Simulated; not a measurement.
# TiAu4 (I4/m): reference runs

Reference runs on TiAu4: the cell as given and a disturbed copy.

Program: an electronic-structure code. These are calculated values, not measurements. Logs are shortened: lines on timing, memory, paths and dates and some standing lists are left out, and cuts for length are marked.

### Step 1. The structure

It takes space group I4/m (No. 87, tetragonal). Conventional cell: a = 6.550 Å, b = 6.550 Å, c = 3.964 Å, α = 90.00°, β = 90.00°, γ = 90.00°. Au (site symmetry m) has 9 Au at 2.80 to 3.04 Å and 3 Ti at 2.84 to 2.92 Å as nearest neighbours. Ti (site symmetry 4/m) is surrounded by 12 Au at 2.84 to 2.92 Å.

The cell comes from a database or a generator and needn't be the stable form of this composition.

### Step 2. Single point, PBE

File input.yaml:

```yaml
crystal:
  lattice:
    - [-3.274829873, 3.274829873, 1.9818291383]
    - [3.274829873, -3.274829873, 1.9818291383]
    - [3.274829873, 3.274829873, -1.9818291383]
  atoms:
    - { symbol: Au, position: [0.39513296, 0.20713858, 0.60227154] }
    - { symbol: Au, position: [0.60486704, 0.79286142, 0.39772846] }
    - { symbol: Au, position: [0.79286142, 0.39513296, 0.18799438] }
    - { symbol: Au, position: [0.20713858, 0.60486704, 0.81200562] }
    - { symbol: Ti, position: [0.0, 0.0, 0.0] }
hamiltonian:
  xc: pbe
  pseudopotentials: { kind: paw }
kpoints:
  mp_grid: { grid: [8, 8, 8] }
scf:
  occupations: { method: fermi_dirac, width: 0.05 }
output:
  forces: true
  stress: true
  eigenvalues: true
```

Potentials or basis: built-in PAW.

Run with:

```
> dft run input.yaml --threads 2 --pin off --max-ram 5120MiB --backend cpu --events-out ev --progress --plain --runs-dir out
```

Standard output:

```text
Warning: RAYON_NUM_THREADS=2 ignored (pool sized by the plan → 2); use --threads N
Engine: dft, aarch64-unknown-linux-gnu
Pseudopotentials: kind: paw
Pseudopotential: Au, paw, valence charge 19, recommended cutoff 420 eV (normal), Au.paw
Pseudopotential: Ti, paw, valence charge 12, recommended cutoff 420 eV (normal), Ti.paw
Functional definition: PBE
  parameter kappa = 0.804
  parameter beta = 0.06672455060314922
  exchange = pbe_x(kappa = kappa, mu = beta*pi^2/3)
  correlation = pbe_c(beta = beta)
Crystal: 5 atoms, lattice volume = 85.017 Å³
Basis set: ecut = 420 eV, 1687 PW (Γ), exchange–correlation on 72×72×72 points (8 copies of the dense FFT grid, shifted against one another)
Bands: 53, of which v1, the nominal top of the filled ones, is band 44 counted from 1 (43 counted from 0)
Symmetry: 8 space group operations
Space group: I4/m (ITA 87), of the structure as read, at distance tolerance 4.4e-5 Å
k-points: 78 of 512
Non-local potential: Au, projectors of the file, l = 0: 3, l = 1: 2, l = 2: 2, l = 3: 1
Non-local potential: Ti, projectors of the file, l = 0: 3, l = 1: 2, l = 2: 3, l = 3: 1
PAW form: soft (Blöchl's): semilocal exchange-correlation on the pseudo side does not see the compensation charge
PAW one-centre angular grid: Au, 590 points (default); XC on 64 Gauss nodes
PAW one-centre angular grid: Ti, 590 points (default); XC on 64 Gauss nodes
Initial density: superposition of atomic densities (neutral atoms: chi_scale 0, normalization atom), corrected by the library's trained network
Initial wavefunctions: pseudopotential atomic-orbital guess
Functional: x = pbe(κ = 0.804, μ = 0.2195149727645171), c = pbe(β = 0.06672455060314922)
SCF iter   1: F=—  HF=-55098.461274 eV  |F-HF|=—  |Δ(HF+E_count)|=         —  Δρ=8.20e-3  dr2=7.55e-2  ethr=1.77e-3  ⟨swp⟩=5.2  Hψ=12172  notcnv=0  defer=23
preconditioner: auto → Kerker (q_TF=auto, 2.744 Å⁻¹)  [metal: Δε(μ)=0.044 eV  Ē_g=7.483 eV  σ=0.050 eV  W_gap=0.22  n_scr=36 (ndim 8)  ℏωp=27.9 eV  f_vac=0.000  D(μ)=2.68/eV (n_scr^D=16)]
SCF iter   2: F=—  HF=-55098.458648 eV  |F-HF|=—  |Δ(HF+E_count)|=   2.63e-3  Δρ=4.43e-3  dr2=2.55e-2  ethr=8.58e-5  ⟨swp⟩=2.0  Hψ=5154  notcnv=0  defer=46
SCF iter   3: F=—  HF=-55098.456429 eV  |F-HF|=—  |Δ(HF+E_count)|=   2.22e-3  Δρ=5.82e-4  dr2=6.87e-4  ethr=2.90e-5  ⟨swp⟩=1.9  Hψ=4266  notcnv=0  defer=46
SCF iter   4: F=—  HF=-55098.456392 eV  |F-HF|=—  |Δ(HF+E_count)|=   3.68e-5  Δρ=2.00e-4  dr2=3.86e-5  ethr=7.81e-7  ⟨swp⟩=2.1  Hψ=4887  notcnv=0  defer=46
SCF iter   5: F=—  HF=-55098.456401 eV  |F-HF|=—  |Δ(HF+E_count)|=   8.43e-6  Δρ=4.27e-5  dr2=2.62e-6  ethr=4.38e-8  ⟨swp⟩=2.7  Hψ=6032  notcnv=0  defer=46
SCF iter   6: F=—  HF=-55098.456400 eV  |F-HF|=—  |Δ(HF+E_count)|=   3.39e-7  Δρ=1.05e-5  dr2=1.02e-7  ethr=2.98e-9  ⟨swp⟩=2.0  Hψ=5868  notcnv=0  defer=46
SCF iter   7: F=-55098.456400 eV  HF=-55098.456400 eV  |F-HF|=1.07e-8  |Δ(HF+E_count)|=   1.89e-9  Δρ=3.44e-6  dr2=1.58e-8  ethr=1.14e-10  ⟨swp⟩=7.5  Hψ=13671  notcnv=0
SCF 1 converged in 7 iterations: F = -55098.456400 eV  dr2 = 1.58e-8
SCF converged after 7 iterations
Free energy (F): -55098.456400 eV
Harris-Foulkes:  -55098.456400 eV  (|F-HF|=1.07e-8)
Internal energy: -55098.433390 eV  (E = F + TS)
E sigma→0 (E₀):  -55098.444895 eV
Entropy (-TS):   -0.023011 eV (-4.602 meV/atom)
Fermi energy:    19.954419 eV
--- Per-component energies (eV) ---
  E_band       = -1030.368167
  E_kinetic    = 2688.922480
  E_local      = -7858.108093  (includes V_loc(G=0)·N_el)
  E_nonlocal   = 298.710806
  E_hartree    = 3338.932459
  E_xc         = -1011.907647
  E_vxc        = -1226.207694  (∫ρ·V_xc dr)
  E_paw        = -39870.568849  (= ΣΔE_a)
  E_vpaw       = -1611.553405  (= ΣTr[D̂ρ^β])
  E_aug_tail   = 0.005870  (compensation charges beyond the density's cutoff)
  E_ewald      = -12684.420416
  E_smearing   = -0.023011  (= −TS)
  E_closure    = 0.000000  (closes the sum)
  Σ components = -55098.456400   (vs F -55098.456400, Δ=0.00e0)
--- Forces (eV/Å), atoms counted from 1 ---
  atom   1  Au    -0.03953651     0.01009654     0.00000000
  atom   2  Au     0.03953651    -0.01009654     0.00000000
  atom   3  Au     0.01009654     0.03953651     0.00000000
  atom   4  Au    -0.01009654    -0.03953651     0.00000000
  atom   5  Ti    -0.00000000     0.00000000     0.00000000
  max |Σ_I F_I| component: 6.94e-18 eV/Å
--- Stress (GPa, compression-positive) ---
        3.242387      -0.000000       0.000000
        0.000000       3.242387       0.000000
        0.000000       0.000000       3.380003
  P = ⅓ Tr σ = 3.2883 GPa (32.883 kbar)
--- Band table (eV; the first three rows and the last of 78) ---
  k-point 0: bands = ["-86.3031", "-86.2926", "-86.2907", "-86.2907", "-38.1038", "-37.8163", "-37.7734", "-37.7734", "-37.7700", "-37.7700", "-37.7563", "-37.7379", "-37.7248", "-37.6704", "-37.6675", "-37.6296", "-37.6296", "-14.3699", "-14.3699", "-14.2738", "9.9877", "13.4155", "13.4155", "13.7325", "13.8760", "13.8873", "13.9433", "13.9433", "13.9726", "14.2194", "14.2194", "14.7093", "14.8234", "15.3723", "15.3723", "16.0083", "16.1210", "16.1210", "16.2476", "17.0861", "17.2701", "17.3228", "19.5161", "20.1040", "20.4851", "20.4851", "21.0918", "21.0918", "22.7886", "22.9489", "26.7914", "27.0488", "27.0488"]
  k-point 1: bands = ["-86.3027", "-86.2932", "-86.2907", "-86.2905", "-38.1049", "-37.8157", "-37.7778", "-37.7752", "-37.7734", "-37.7679", "-37.7522", "-37.7319", "-37.7205", "-37.6712", "-37.6689", "-37.6336", "-37.6297", "-14.3703", "-14.3698", "-14.2738", "10.1251", "13.2034", "13.4123", "13.4748", "13.7477", "13.7663", "13.9225", "14.0517", "14.1346", "14.2709", "14.3098", "14.7078", "15.1699", "15.3245", "15.4344", "15.9141", "16.0162", "16.1691", "16.3649", "17.0004", "17.2653", "17.2917", "19.2869", "20.0677", "20.4461", "20.5559", "20.7943", "21.1244", "22.7477", "23.7718", "26.1539", "26.8839", "27.0771"]
  k-point 2: bands = ["-86.3018", "-86.2946", "-86.2905", "-86.2902", "-38.1075", "-37.8148", "-37.7856", "-37.7852", "-37.7736", "-37.7598", "-37.7439", "-37.7197", "-37.7119", "-37.6735", "-37.6732", "-37.6443", "-37.6300", "-14.3713", "-14.3695", "-14.2736", "10.5236", "12.8863", "13.1706", "13.3490", "13.4763", "13.6784", "13.7086", "14.1901", "14.2514", "14.2748", "14.6884", "14.6964", "15.2076", "15.5764", "15.6714", "15.8127", "15.9513", "16.1271", "16.4822", "16.7927", "17.2285", "17.2810", "19.0564", "20.0027", "20.3395", "20.5554", "20.7115", "21.1806", "22.5023", "24.9204", "25.6370", "26.3275", "26.5801"]
  k-point 77: bands = ["-86.2970", "-86.2970", "-86.2927", "-86.2904", "-38.1203", "-37.8212", "-37.7780", "-37.7780", "-37.7757", "-37.7304", "-37.7182", "-37.7090", "-37.7001", "-37.7001", "-37.6807", "-37.6807", "-37.6303", "-14.3718", "-14.3718", "-14.2729", "12.6070", "12.6321", "12.6321", "12.8761", "13.2349", "13.3861", "13.5795", "13.6777", "14.0515", "14.0515", "14.8284", "14.8284", "15.3322", "15.7940", "15.9753", "16.2975", "16.3154", "16.3154", "16.9777", "17.1149", "17.1149", "17.3099", "17.5696", "17.5696", "20.6579", "20.7944", "20.7944", "20.8996", "21.0126", "21.1778", "26.6794", "29.1330", "29.1330"]
```

It took 7.5 s on 2 threads of Arm Neoverse V1, shared host; peak memory 0.54 GiB.

Results:

| Quantity | Value |
| --- | --- |
| Free energy | -55098.4564 eV |
| Pressure | 3.3 GPa |
| Largest force | 0.041 eV/Å |
| Band gap on the k mesh | none (metal or under the smearing width) |

Forces in eV/Å, atoms in the order of the input:
```
Au  -0.040  0.010  0.000
Au   0.040 -0.010  0.000
Au   0.010  0.040  0.000
Au  -0.010 -0.040  0.000
Ti   0.000  0.000  0.000
```

Levels at points of the mesh, in eV from the Fermi level:
| k point | band 42 | band 43 | band 44 | band 45 | band 46 | band 47 |
| --- | --- | --- | --- | --- | --- | --- |
| (0.00, 0.00, 0.00) | -2.63 | -0.44 | 0.15 | 0.53 | 0.53 | 1.14 |
| (0.00, 0.00, -0.50) | -2.81 | -0.33 | 0.11 | 0.20 | 0.46 | 0.74 |
| (0.00, -0.50, 0.00) | -2.25 | -1.77 | -1.32 | 0.09 | 0.30 | 0.54 |
| (-0.50, -0.50, -0.50) | -2.64 | -2.38 | -2.38 | 0.70 | 0.84 | 0.84 |

The run has no spin-orbit coupling, so splittings on Au are missing.

### Step 3. Single point, PBE (atoms moved at random, drawn with an rms of 0.05 Å)

File input.yaml:

```yaml
crystal:
  lattice:
    - [-3.274829873, 3.274829873, 1.9818291383]
    - [3.274829873, -3.274829873, 1.9818291383]
    - [3.274829873, 3.274829873, -1.9818291383]
  atoms:
    - { symbol: Au, position: [0.405026, 0.208552, 0.608354] }
    - { symbol: Au, position: [0.615948, 0.794939, 0.392492] }
    - { symbol: Au, position: [0.785518, 0.385589, 0.176203] }
    - { symbol: Au, position: [0.215329, 0.609292, 0.813612] }
    - { symbol: Ti, position: [0.012317, 0.007663, 0.000823] }
hamiltonian:
  xc: pbe
  pseudopotentials: { kind: paw }
kpoints:
  mp_grid: { grid: [8, 8, 8] }
scf:
  occupations: { method: fermi_dirac, width: 0.05 }
output:
  forces: true
  stress: true
  eigenvalues: true
```

Potentials or basis: built-in PAW.

Run with:

```
> dft run input.yaml --threads 2 --pin off --max-ram 5120MiB --backend cpu --events-out ev --progress --plain --runs-dir out
```

Standard output:

```text
Warning: RAYON_NUM_THREADS=2 ignored (pool sized by the plan → 2); use --threads N
[... 2 set-up lines as earlier in the session ...]
[... 66 lines left out ...]
  k-point 1: bands = ["-86.3344", "-86.2996", "-86.2895", "-86.2838", "-38.1032", "-37.8331", "-37.8130", "-37.7989", "-37.7712", "-37.7626", "-37.7565", "-37.7376", "-37.7208", "-37.6765", "-37.6736", "-37.6444", "-37.6260", "-14.3706", "-14.3692", "-14.2710", "10.1298", "13.2165", "13.3931", "13.4668", "13.7050", "13.7592", "13.8484", "14.0697", "14.1126", "14.2757", "14.2926", "14.6670", "15.1745", "15.3382", "15.4161", "15.9361", "16.0098", "16.1476", "16.3625", "16.9690", "17.2564", "17.2969", "19.2913", "20.0893", "20.4248", "20.5591", "20.7792", "21.1419", "22.7709", "23.7904", "26.1327", "26.8733", "27.0797"]
  k-point 2: bands = ["-86.3342", "-86.2995", "-86.2899", "-86.2837", "-38.1058", "-37.8319", "-37.8182", "-37.8038", "-37.7667", "-37.7613", "-37.7475", "-37.7300", "-37.7145", "-37.6802", "-37.6779", "-37.6531", "-37.6265", "-14.3710", "-14.3696", "-14.2708", "10.5325", "12.8897", "13.1648", "13.3127", "13.4700", "13.6176", "13.6744", "14.1929", "14.2460", "14.3033", "14.6358", "14.6671", "15.2335", "15.5563", "15.6513", "15.8104", "15.9597", "16.1303", "16.4757", "16.7493", "17.2110", "17.3136", "19.0518", "20.0161", "20.3257", "20.5564", "20.7142", "21.1876", "22.5378", "24.9047", "25.6446", "26.3245", "26.5688"]
  k-point 259: bands = ["-86.3339", "-86.2987", "-86.2901", "-86.2846", "-38.1201", "-37.8370", "-37.8086", "-37.7887", "-37.7713", "-37.7443", "-37.7271", "-37.7141", "-37.7119", "-37.6981", "-37.6960", "-37.6710", "-37.6288", "-14.3727", "-14.3708", "-14.2700", "12.5467", "12.6150", "12.6793", "12.8678", "13.1873", "13.4505", "13.5952", "13.6782", "13.9321", "14.1160", "14.8006", "14.8173", "15.3027", "15.8015", "15.8468", "16.2354", "16.3225", "16.3472", "17.0113", "17.0503", "17.1606", "17.3010", "17.5626", "17.5877", "20.6646", "20.7891", "20.8190", "20.9129", "21.0106", "21.2105", "26.6743", "29.1459", "29.2296"]
```

It took 42 s on 2 threads of Arm Neoverse V1, shared host; peak memory 0.95 GiB.

What came out:

```yaml
Free_energy: -55098.4152 eV
Pressure: 3.9 GPa
Largest_force: 0.732 eV/Å
Band_gap_on_the_k_mesh: none (metal or under the smearing width)
```

Forces on the atoms (eV/Å):
```
Au  -0.238 -0.441  0.128
Au   0.246  0.097 -0.132
Au   0.391  0.550  0.285
Au  -0.392 -0.146 -0.101
Ti  -0.007 -0.061 -0.179
```

Stress tensor (GPa, compression positive):
```
3.71 0.52 0.21
0.52 4.18 0.20
0.21 0.20 3.81
```

Levels at points of the mesh, in eV from the Fermi level:
```
              k point  band 42  band 43  band 44  band 45  band 46  band 47
   (0.00, 0.00, 0.00)    -2.63    -0.43     0.18     0.51     0.54     1.06
  (0.00, 0.00, -0.50)    -2.83    -0.34     0.11     0.20     0.48     0.75
  (0.00, -0.50, 0.00)    -2.26    -1.76    -1.29     0.12     0.28     0.53
 (0.00, -0.50, -0.50)    -2.27    -1.86    -1.30     0.09     0.31     0.56
  (-0.50, 0.00, 0.00)    -2.26    -1.82    -1.31     0.08     0.29     0.55
 (-0.50, 0.00, -0.50)    -2.29    -1.70    -1.28     0.14     0.31     0.55
 (-0.50, -0.50, 0.00)    -2.86    -0.37     0.13     0.24     0.51     0.77
(-0.50, -0.50, -0.50)    -2.65    -2.39    -2.37     0.71     0.84     0.87
```

Spin-orbit coupling is left out, which matters for the levels of Au.
